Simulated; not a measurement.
**AlP (P6_3mc), symmetry broken, then relaxed**

Level of theory: DFT PBE, scalar-relativistic, plane waves, PAW. Cutoff 420 eV, Γ-centred 6×6×4 k-points, Gaussian smearing of 0.05 eV. No spin polarisation. Energies are free energies at this smearing, counted from the undisturbed cell; pressure is positive in compression.

Reference structure (relaxed at this level; this wurtzite form isn't the usual structure):

```xyz
4
Lattice="3.8876 0.0000 0.0000 -1.9438 3.3668 0.0000 0.0000 0.0000 6.3808" Properties=species:S:1:pos:R:3 pbc="T T T"
Al    0.0000    2.2445    0.0003
Al    1.9438    1.1223    3.1907
P     0.0000    2.2445    2.3925
P     1.9438    1.1223    5.5829
```

The atoms are displaced (Å, in the unstrained cell):

| atom | ux | uy | uz |
| --- | --- | --- | --- |
| Al1 | 0.013 | 0.015 | -0.005 |
| Al2 | 0.013 | 0.015 | -0.005 |
| P3 | -0.013 | -0.015 | 0.005 |
| P4 | -0.013 | -0.015 | 0.005 |

Cell and atoms are then relaxed.

Does the relaxation return to the undisturbed structure?

Yes (up to a choice of domain or origin): same space group and volume, and an energy 0.0 meV/atom from it. The disturbance itself cost 3.9 meV/atom. The final space group reads P6_3mc (tolerance 0.05 Å) and the volume changes by 0.05 %.

Final structure:

```yaml
crystal:
  lattice:
    - [3.88934, 0.00014, -0.00059]
    - [-1.94455, 3.36824, -0.00031]
    - [-0.00097, -0.00115, 6.37819]
  atoms:
    - { symbol: Al, position: [0.33331, 0.66672, 0.99998] }
    - { symbol: Al, position: [0.66678, 0.33335, 0.49998] }
    - { symbol: P, position: [0.33333, 0.66662, 0.37502] }
    - { symbol: P, position: [0.66658, 0.33331, 0.87502] }
```

The relaxation, step by step (energy from the first step; small jumps at an unchanged geometry come where the plane waves are selected anew for the new cell):

```
step  ΔE (meV/atom) largest force component (eV/Å) pressure (GPa)
   1            0.0                           0.293            0.10
   2           -3.3                           0.108            0.06
   3           -3.9                           0.001            0.00
   4           -3.9                           0.001            0.00
```

Cost: 3 runs of about 0.64 core-minutes in all, on AMD EPYC 7R43 (Zen 3) (shared hosts).